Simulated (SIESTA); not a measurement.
# HgTe (P3_121) in SIESTA: reference runs, part 2 of 2

SIESTA 5.4.2.

**3. Single point, PBEsol (atoms moved at random, drawn with an rms of 0.05 Å)**

HgTe.fdf reads:

```
SystemName                      HgTe
SystemLabel                     HgTe
NumberOfSpecies                 2
NumberOfAtoms                   6
%block ChemicalSpeciesLabel
  1  80 Hg
  2  52 Te
%endblock ChemicalSpeciesLabel

LatticeConstant                 1.0 Ang
%block LatticeVectors
     4.6554375016     0.0000000000     0.0000000000
    -2.3277187508     4.0317271421     0.0000000000
     0.0000000000     0.0000000000    10.4231886400
%endblock LatticeVectors
AtomicCoordinatesFormat         Fractional
%block AtomicCoordinatesAndAtomicSpecies
     0.6870020000     0.0029930000     0.3336230000  1  Hg
    -0.0115720000     0.6905980000     0.6642660000  1  Hg
     0.3073740000     0.3172370000     0.0038490000  1  Hg
     0.5123620000     0.0007960000     0.8311480000  2  Te
     0.0089100000     0.5333820000     0.1667910000  2  Te
     0.4851120000     0.4838120000     0.4990600000  2  Te
%endblock AtomicCoordinatesAndAtomicSpecies

%block kgrid.MonkhorstPack
    7   0   0  0.0
    0   7   0  0.0
    0   0   3  0.0
%endblock kgrid.MonkhorstPack
XC.Functional                   GGA
XC.Authors                      PBEsol
PAO.BasisSize                   DZP
PAO.EnergyShift                 0.003 Ry
Mesh.Cutoff                     800 Ry
OccupationFunction              FD
ElectronicTemperature           0.05 eV
MaxSCFIterations                120
SCF.MustConverge                false
SCF.Mixer.Method                Pulay
SCF.Mixer.Weight                0.25
SCF.Mixer.History               8
SCF.DM.Tolerance                5.0e-05
SCF.H.Tolerance                 1.0e-03 eV
WriteForces                     true
Charge.Mulliken                 end
%block PAO.Basis
  Hg 5
  n=5 0 2
    2.588 0.000
  n=6 0 2
    5.681 0.000
  n=5 1 2
    3.064 0.000
  n=6 1 1
    5.681
  n=5 2 2
    4.967 0.000
  Te 4
  n=5 0 2
    5.613 0.000
  n=5 1 2
    7.253 0.000
  n=4 2 2
    3.260 0.000
  n=5 2 1
    7.253
%endblock PAO.Basis
```

Potentials or basis: PseudoDojo 0.4 standard (PBEsol files), DZP (energy shift 0.003 Ry; two zetas on semicore shells).

Launch:

```
> siesta HgTe.fdf > HgTe.out 2>&1
```

HgTe.out:

```text
Version         : 5.4.2

[... 6 lines left out ...]
 NOTE: Please see the manual for full details and compatibility measures.

reinit: Reading from file HgTe.fdf

reinit: -----------------------------------------------------------------------
reinit: System Name: HgTe
reinit: -----------------------------------------------------------------------
reinit: System Label: HgTe
reinit: -----------------------------------------------------------------------

initatom: Reading input for the pseudopotentials and atomic orbitals ----------
Species number:   1 Atomic number:   80 Label: Hg
Species number:   2 Atomic number:   52 Label: Te

Ground state valence configuration (from tables):   6s02  6p00  5d10  5f00
Ground state valence configuration (from tables):   5s02  5p04  5d00  4f00

---- Processing specs for species: Hg
Reading pseudopotential information in PSML from:
  Hg.psml
PSML file version: 1.1
Using libxc ids:  116 133
GGA--PBEsol XC_GGA_X_PBE_SOL--XC_GGA_C_PBE_SOL ps
Semicore shell(s) with  8 electrons included in the valence for Hg

---- Processing specs for species: Te
Reading pseudopotential information in PSML from:
  Te.psml
PSML file version: 1.1
Using libxc ids:  116 133
GGA--PBEsol XC_GGA_X_PBE_SOL--XC_GGA_C_PBE_SOL ps
Semicore shell(s) with 10 electrons included in the valence for Te

---- Pseudopotential check for Hg

Pseudized shells:
5s( 2.00) rc: 1.60
5p( 6.00) rc: 1.60
5d(10.00) rc: 1.45
5f( 0.00) rc: 1.60
Valence configuration for ps generation: 5s:5p:5d:6s: Total charge:  20.000000
Semicore shell(s): 5s 5p

---- Pseudopotential check for Te

Pseudized shells:
[... 689 lines left out ...]
siesta:          -0.00016823         -0.00019023  Ry/Bohr**3
siesta:          -0.01544613         -0.01746642  eV/Ang**3
siesta:         -24.74743621        -27.98428627  kBar

Basis Enthalpy Calculation:
    Basis Pressure for species 1(Hg) :      0.2000000 GPa
    Basis Pressure for species 2(Te) :      0.2000000 GPa

    Orbital volume contribution        =           4.130181 eV
    (Free)E + p_basis*V_orbitals       =      -22133.291719 eV
    (Free)Eharris+ p_basis*V_orbitals  =      -22133.291719 eV

mulliken: Atomic and Orbital Populations:

Species: Hg
Atom  Qatom  Qorb
               5s      5s      6s      6s      5py     5pz     5px     5py
               5pz     5px     6py     6pz     6px     5dxy    5dyz    5dz2
               5dxz    5dx2-y2 5dxy    5dyz    5dz2    5dxz    5dx2-y2
   1 19.438   1.966   0.057   1.856  -0.799   1.953   1.952   1.951   0.052
              0.053   0.052   0.193   0.177   0.126   1.871   1.905   1.879

              1.858   1.895   0.101   0.058   0.093   0.115   0.075
   2 19.414   1.965   0.057   1.823  -0.786   1.951   1.953   1.953   0.052
              0.053   0.052   0.142   0.177   0.173   1.890   1.871   1.882

              1.894   1.877   0.081   0.099   0.090   0.069   0.095
   3 19.425   1.966   0.057   1.850  -0.798   1.951   1.952   1.953   0.052
              0.052   0.052   0.140   0.175   0.172   1.889   1.869   1.881

              1.893   1.876   0.082   0.101   0.092   0.071   0.097

Species: Te
Atom  Qatom  Qorb
               5s      5s      5py     5pz     5px     5py     5pz     5px
               4dxy    4dyz    4dz2    4dxz    4dx2-y2 4dxy    4dyz    4dz2
               4dxz    4dx2-y2 5dxy    5dyz    5dz2    5dxz    5dx2-y2
   4 16.558   1.878   0.022   1.606   1.542   1.460  -0.086  -0.120  -0.052
              1.973   1.968   1.973   1.973   1.971   0.028   0.035   0.028

              0.029   0.031   0.059   0.058   0.051   0.075   0.056
   5 16.577   1.867   0.027   1.477   1.553   1.561  -0.051  -0.119  -0.075
              1.971   1.972   1.973   1.969   1.972   0.030   0.030   0.028

              0.033   0.029   0.062   0.077   0.054   0.072   0.063
   6 16.587   1.859   0.029   1.472   1.565   1.569  -0.049  -0.129  -0.074
              1.972   1.973   1.974   1.970   1.973   0.030   0.030   0.028

              0.033   0.029   0.062   0.082   0.055   0.073   0.064

mulliken: Qtot =      108.000

Mulliken Atomic Populations:
Atom #   charge [q] valence [e]  Species
     1     0.561758   19.438242  Hg
     2     0.585628   19.414372  Hg
     3     0.574536   19.425464  Hg
     4    -0.558244   16.558244  Te
     5    -0.576755   16.576755  Te
     6    -0.586922   16.586922  Te
 Total    -0.000000

Job completed
```

Results:

| Item | Value |
| --- | --- |
| Free energy | -22137.4219 eV |
| Pressure | -2.5 GPa |
| Largest force | 0.631 eV/Å |
| Band gap on the k mesh | 0.73 eV, indirect (least direct gap 0.87 eV) |

Forces on the atoms (eV/Å):
```
Hg  -0.168  0.208 -0.151
Hg   0.426  0.045  0.389
Hg   0.450 -0.067 -0.411
Te   0.066  0.085  0.122
Te  -0.353  0.138  0.290
Te  -0.417 -0.411 -0.236
```

Stress tensor (GPa, compression positive):
```
-2.27  0.12  0.27
 0.12 -3.02  0.10
 0.27  0.10 -2.14
```

Caveat: short orbitals over semicore shells can move pressures by several GPa; the valence orbitals were made in a potential fitted to the semicore shell under them, which widens gaps by tenths of an eV or more; spin-orbit coupling is left out, which moves the levels of the heavy elements; an odd mesh through Γ misses points on the zone boundary, where band edges often lie; the basis of atomic orbitals isn't converged, which shifts pressures, moduli and gaps.
